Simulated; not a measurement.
Crystal: InAs.

```xyz
4
Lattice="4.3114 0.0000 0.0000 -2.1557 3.7338 0.0000 0.0000 0.0000 7.0888" Properties=species:S:1:pos:R:3 pbc="T T T"
In    0.0000    2.4892    0.0042
In    2.1557    1.2446    3.5486
As    0.0000    2.4892    2.6577
As    2.1557    1.2446    6.2021
```

Measurements of this composition are mostly on another form, of space group No. 216.

- Program: an electronic-structure code
- Task: relaxation of cell and atoms
- Functional: PBE
- Potentials or basis: built-in PAW
- Cutoff: 420 eV (not typed: the program's choice for these potentials)
- k mesh: 7 × 7 × 4
- Occupations: fermi-dirac, width 0.05 eV
- Spin: no spin polarisation

At the start: volume 28.53 Å³/atom.

Q: How do energy, volume and symmetry change on relaxing?

A: It ends after 5 steps and the volume is 29.61 Å³/atom (+3.8 %); space group P6_3mc (No. 186, to 0.05 Å).

The path:
```csv
step,energy change (eV),largest force (eV/Å),volume (Å³)
1,0.0000,0.0086,114.11
2,-0.0196,0.0034,120.38
3,-0.0246,0.0016,118.57
4,-0.0246,0.0029,118.43
5,-0.0255,0.0029,118.43
```

Final structure:
```
CELL_PARAMETERS angstrom
4.36633 0.00000 0.00000
-2.18317 3.78135 0.00000
0.00000 0.00000 7.17323
ATOMIC_POSITIONS crystal
In 0.33333 0.66667 0.00055
In 0.66667 0.33333 0.50055
As 0.33333 0.66667 0.37495
As 0.66667 0.33333 0.87495
```

Caveat: the plane-wave basis is chosen anew once the cell has moved, so the energies of steps on either side of that aren't comparable.

Run time: the PBE cell relaxation behind this (4 atoms in its input) took 34 s of wall time on 2 threads of Intel Xeon at 2.5 GHz (Skylake/Cascade Lake), with a peak memory of 0.44 GiB. The command was `dft run input.yaml --threads 2 --pin off --max-ram 5632MiB --backend cpu --events-out ev --progress --plain --runs-dir out`. The host was shared with other jobs. The program was a development build.
